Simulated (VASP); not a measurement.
Crystal: BP.

```
P B
1.0
     3.18832    0.00000    0.00000
    -1.59416    2.76116    0.00000
     0.00000    0.00000    5.29007
P B
2 2
Direct
  0.33333 0.66667 0.37459
  0.66667 0.33333 0.87459
  0.33333 0.66667 0.00041
  0.66667 0.33333 0.50041
```

Measurements of this composition are mostly on another form, of space group No. 216.

```yaml
Program: VASP 6.6.1
Task: relaxation of cell and atoms
Functional: revPBE
Potentials_or_basis: VASP PAW PBE potentials, release 64 (P, B)
Cutoff: 600 eV
k_mesh: 7 × 7 × 4
Occupations: fermi-dirac, width 0.05 eV
Spin: no spin polarisation
```

At the start: pressure 3.5 GPa; volume 11.64 Å³/atom.

Task: How do energy, volume and symmetry change on relaxing?

Result: Over 7 steps the energy falls by 2.6 meV/atom and the volume is 11.89 Å³/atom (+2.1 %); space group P6_3mc (No. 186, to 0.05 Å).

The path:
| step | energy change (eV) | largest force (eV/Å) | pressure (GPa) | volume (Å³) |
| --- | --- | --- | --- | --- |
| 1 | 0.0000 | 0.0003 | 3.45 | 46.57 |
| 2 | -0.0052 | 0.0311 | -2.31 | 48.28 |
| 3 | -0.0105 | 0.0188 | 0.01 | 47.56 |
| 4 | -0.0105 | 0.0191 | -0.06 | 47.58 |
| 5 | -0.0105 | 0.0094 | -0.06 | 47.58 |
| 6 | -0.0105 | 0.0009 | -0.06 | 47.58 |
| 7 | -0.0105 | 0.0001 | 0.03 | 47.55 |

Final structure:
```xyz
4
Lattice="3.2121 0.0000 0.0000 -1.6061 2.7818 0.0000 0.0000 0.0000 5.3218" Properties=species:S:1:pos:R:3 pbc="T T T"
P     0.0000    1.8545    1.9941
P     1.6061    0.9273    4.6550
B     0.0000    1.8545    0.0016
B     1.6061    0.9273    2.6625
```

Caveat: the PAW data sets were made with another functional, which shifts forces and pressure a little.

The revPBE cell relaxation behind this (4 atoms in its input) took 29 s (wall time) on one MPI rank of AMD EPYC 9R45 (Zen 5). Command: `mpirun -np 1 vasp_std > vasp.out`. The host was shared, so the time is rough.
